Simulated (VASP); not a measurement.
**NiO2: single point with HSE06**

The system is NiO2.

```
Ni O
1.0
     2.43770   -1.40705    0.00000
     2.43770    1.40705    0.00000
    -3.21464    0.00000    9.05062
Ni O
2 4
Direct
  0.00000 0.00000 0.00000
  0.00000 0.00000 0.50000
  0.73800 0.73800 0.11550
  0.26200 0.26200 0.38450
  0.73800 0.73800 0.61550
  0.26200 0.26200 0.88450
```

- Program: VASP 6.6.1
- Task: single point
- Functional: HSE06
- Potentials or basis: VASP PAW PBE potentials, release 64 (Ni, O)
- Cutoff: 450 eV
- k mesh: 4 × 4 × 2
- Occupations: gaussian, width 0.05 eV
- Spin: collinear spin, antiferromagnetic start
- Starting moments: [1.0, -1.0, 0.0, 0.0, 0.0, 0.0] μB
- Grid for exact exchange (PRECFOCK): Fast
- Screening parameter: 0.2 1/A
- Further INCAR settings: ALGO = Normal; EDIFF = 1e-06; NBANDS = 35

* Largest force: 2.543 eV/Å
* Band gap on the k mesh: 2.02 eV
* Net moment: 0.00 μB per cell
* Valence electrons inside the program's atomic spheres: Ni 9.26; O 4.91

Forces on the atoms (eV/Å):
```
Ni   0.000  0.000  0.000
Ni   0.000  0.000  0.000
O    0.273  0.000 -2.529
O   -0.273  0.000  2.529
O    0.273  0.000 -2.529
O   -0.273  0.000  2.529
```

Levels at points of the mesh, in eV from the valence-band top:
Spin up:
```csv
k point,band 19,band 20,band 21,band 22,band 23,band 24,band 25,band 26
"(0.00, 0.00, 0.00)",-0.46,-0.45,-0.37,0.00,3.16,3.22,3.33,3.41
"(0.50, 0.00, 0.00)",-2.07,-1.96,-1.83,-1.44,2.71,3.11,3.16,3.29
"(0.50, 0.50, 0.00)",-2.09,-1.88,-1.72,-1.40,2.62,3.11,3.23,3.41
"(0.00, 0.00, 0.50)",-0.51,-0.51,-0.41,-0.41,3.19,3.19,3.37,3.37
"(0.50, 0.00, 0.50)",-1.97,-1.97,-1.63,-1.63,2.93,2.93,3.20,3.20
"(0.50, 0.50, 0.50)",-1.99,-1.99,-1.54,-1.54,2.86,2.86,3.32,3.32
```
Spin down:
```csv
k point,band 18,band 19,band 20,band 21,band 22,band 23,band 24,band 25,band 26,band 27
"(0.00, 0.00, 0.00)",-0.57,-0.46,-0.45,-0.37,0.00,3.16,3.22,3.33,3.41,9.36
"(0.50, 0.00, 0.00)",-2.08,-2.07,-1.96,-1.83,-1.44,2.71,3.11,3.16,3.29,13.38
"(0.50, 0.50, 0.00)",-2.09,-2.09,-1.88,-1.72,-1.40,2.62,3.11,3.23,3.41,13.32
"(0.00, 0.00, 0.50)",-0.59,-0.51,-0.51,-0.41,-0.41,3.19,3.19,3.37,3.37,10.13
"(0.50, 0.00, 0.50)",-2.26,-1.97,-1.97,-1.63,-1.63,2.93,2.93,3.20,3.20,13.89
"(0.50, 0.50, 0.50)",-2.22,-1.99,-1.99,-1.54,-1.54,2.86,2.86,3.32,3.32,13.87
```

Wall time 30 min on 1 thread of AMD EPYC 9R45 96-Core Processor (Zen 5) (shared host), peak memory 0.29 GiB.

Caveat: the k mesh is coarse (spacing up to 0.65 Å⁻¹), so the values aren't converged, least of all with exact exchange; the PAW data sets were made with another functional, which shifts forces and pressure a little. A k mesh can miss the band edges.
